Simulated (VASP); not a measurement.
## Ge2Mo: equation of state with LDA

Ge2Mo:

```
CELL_PARAMETERS angstrom
-1.64006 1.64006 4.07002
1.64006 -1.64006 4.07002
1.64006 1.64006 -4.07002
ATOMIC_POSITIONS crystal
Mo 0.00000 0.00000 0.00000
Ge 0.33791 0.33791 0.00000
Ge 0.66209 0.66209 0.00000
```

The cell comes from a database or a generator and needn't be the stable form of this composition.

```
Program             : VASP 6.6.1
Task                : equation of state
Functional          : LDA
Potentials or basis : VASP PAW LDA potentials, release 64 (Mo_sv, Ge_d)
Cutoff              : 520 eV
k mesh              : 10 × 10 × 10
Occupations         : fermi-dirac, width 0.05 eV
Spin                : no spin polarisation
```

* Equilibrium volume: 14.60 Å³/atom
* Bulk modulus at fixed shape and positions: 191 GPa
* Pressure derivative of the bulk modulus: 4.7 (rough: it moves with the points fitted)

Energy against volume, from the lowest point:
```tsv
volume (Å³/atom)	energy (meV/atom)
14.013	15.34
14.305	3.75
14.597	0.00
14.889	3.22
15.181	12.67
```

All runs of the series together: 8.4 min on 1 thread of Intel(R) Xeon(R) 6975P-C (Granite Rapids), with other jobs on the host.

Caveat: the cell was scaled at fixed shape and fractional positions, which overstates the stiffness of a crystal with free parameters, most of all of layers and chains.
